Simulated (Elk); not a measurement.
## CdO (Monteponite): equation of state with LDA

Crystal: CdO (Monteponite).

```xyz
2
Lattice="0.0000 2.3495 2.3495 2.3495 0.0000 2.3495 2.3495 2.3495 0.0000" Properties=species:S:1:pos:R:3 pbc="T T T"
Cd    0.0000    0.0000    0.0000
O     2.3495    2.3495    2.3495
```

| Property | Result |
| --- | --- |
| Program | Elk 11.2.3 (patched build) |
| Task | equation of state |
| Functional | LDA |
| Potentials or basis | APW+lo converged |
| rgkmax | 10 |
| k mesh | 10 × 10 × 10 |
| Occupations | fermi-dirac, width 0.05 eV |
| Spin | no spin polarisation |
| Muffin-tin radii | O 1.7, Cd 2.45 bohr |
| gmaxvr | 20 |
| lmaxapw | 10 |
| lmaxo | 8 |
| nrmtscf | 1.5 |
| nxlo | 2 |
| lorbcnd | yes |
| nempty | 8 |
| epspot | 1e-06 |
| epsengy | 1e-05 |
| maxscl | 120 |
| tforce | yes |

| Item | Value |
| --- | --- |
| Equilibrium volume | 12.44 Å³/atom |
| Bulk modulus | 162 GPa |
| Pressure derivative of the bulk modulus | 4.8 |

Energy against volume, from the lowest point:
```tsv
volume (Å³/atom)	energy (meV/atom)
12.191	2.54
12.451	0.00
12.710	2.92
12.970	10.67
13.229	22.70
13.488	38.53
13.748	57.74
```

All runs of the series together: 3.1 min on 4 threads of Arm Neoverse V1, on a shared host.

LDA usually gives volumes a few per cent too small. Zero-point motion and thermal expansion aren't in these numbers.
